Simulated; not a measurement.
Geometry optimisation: input, command and trajectory.

```yaml
crystal:
  lattice:
    - [3.6561293228, 0.0, 0.0]
    - [0.0, 3.6561293228, 0.0]
    - [0.0, 0.0, 8.2104142559]
  atoms:
    - { symbol: Zr, position: [0.0, 0.5, 0.2628603777] }
    - { symbol: Zr, position: [0.5, 0.0, 0.7371396223] }
    - { symbol: Ge, position: [0.0, 0.0, 0.0] }
    - { symbol: Ge, position: [0.5, 0.5, 0.0] }
    - { symbol: Se, position: [0.0, 0.5, 0.6203694946] }
    - { symbol: Se, position: [0.5, 0.0, 0.3796305054] }
basis:
  ecutwfc: 420
kpoints:
  mp_grid: { grid: [10, 10, 4] }
hamiltonian:
  xc: pbe
scf:
  occupations: { method: gaussian, width: 0.1 }
output:
  forces: true
  stress: true
  eigenvalues: true
relax:
  adjacent_minimum: "off"
  f_tol: 0.01
  max_steps: 30
  cell: { stress_tol: 0.1, fix: [volume] }
```

```bash
dft run input.yaml --threads 1 --pin off --max-ram 2560MiB --backend cpu --events-out ev --progress --plain --runs-dir out
```

Computed with an electronic-structure code, DFT PBE, scalar-relativistic, plane waves, PAW.

The volume is held at 0.94 times that of the relaxed cell.

Of 4 frames 3 are shown, positions in Å and forces in eV/Å; the SCF threshold varies from step to step. Steps run on the plane waves of an earlier cell, with a Pulay correction in the pressure. The basis is chosen afresh for the last frame, the zero of the energies, and at times for earlier ones too; energy and pressure step there, also at an unchanged geometry. The mark taken_back stands on steps that the optimiser undid.

```xyz
6
Lattice="3.6561 0.0000 0.0000 0.0000 3.6561 0.0000 0.0000 0.0000 8.2104" Properties=species:S:1:pos:R:3:forces:R:3 pbc="T T T" step=1 free_energy_over_end_meV_per_atom=0.22 pressure_GPa=7.51
Zr    0.0000    1.8281    2.1582    0.0000    0.0000    0.0713
Zr    1.8281    0.0000    6.0522    0.0000    0.0000   -0.0713
Ge    0.0000    0.0000    0.0000    0.0000    0.0000    0.0000
Ge    1.8281    1.8281    0.0000    0.0000    0.0000    0.0000
Se    0.0000    1.8281    5.0935    0.0000    0.0000   -0.0678
Se    1.8281    0.0000    3.1169    0.0000    0.0000    0.0678
6
Lattice="3.6575 0.0000 0.0000 0.0000 3.6575 0.0000 0.0000 0.0000 8.2040" Properties=species:S:1:pos:R:3:forces:R:3 pbc="T T T" step=2 free_energy_over_end_meV_per_atom=1.50 pressure_GPa=7.22 taken_back
Zr    0.0000    1.8288    2.1779    0.0000    0.0000   -0.1677
Zr    1.8288    0.0000    6.0261    0.0000    0.0000    0.1677
Ge    0.0000    0.0000    0.0000    0.0000    0.0000    0.0000
Ge    1.8288    1.8288    0.0000    0.0000    0.0000    0.0000
Se    0.0000    1.8288    5.0535    0.0000    0.0000    0.2416
Se    1.8288    0.0000    3.1505    0.0000    0.0000   -0.2416
6
Lattice="3.6590 0.0000 0.0000 0.0000 3.6590 0.0000 0.0000 0.0000 8.1977" Properties=species:S:1:pos:R:3:forces:R:3 pbc="T T T" step=4 free_energy_over_end_meV_per_atom=0.00 pressure_GPa=7.41
Zr    0.0000    1.8295    2.1621    0.0000    0.0000    0.0017
Zr    1.8295    0.0000    6.0356    0.0000    0.0000   -0.0017
Ge    0.0000    0.0000    0.0000    0.0000    0.0000    0.0000
Ge    1.8295    1.8295    0.0000    0.0000    0.0000    0.0000
Se    0.0000    1.8295    5.0776    0.0000    0.0000   -0.0061
Se    1.8295    0.0000    3.1201    0.0000    0.0000    0.0061
```

Time: 110 s on 1 thread of Arm Neoverse V1, on a shared host, peak memory 0.57 GiB.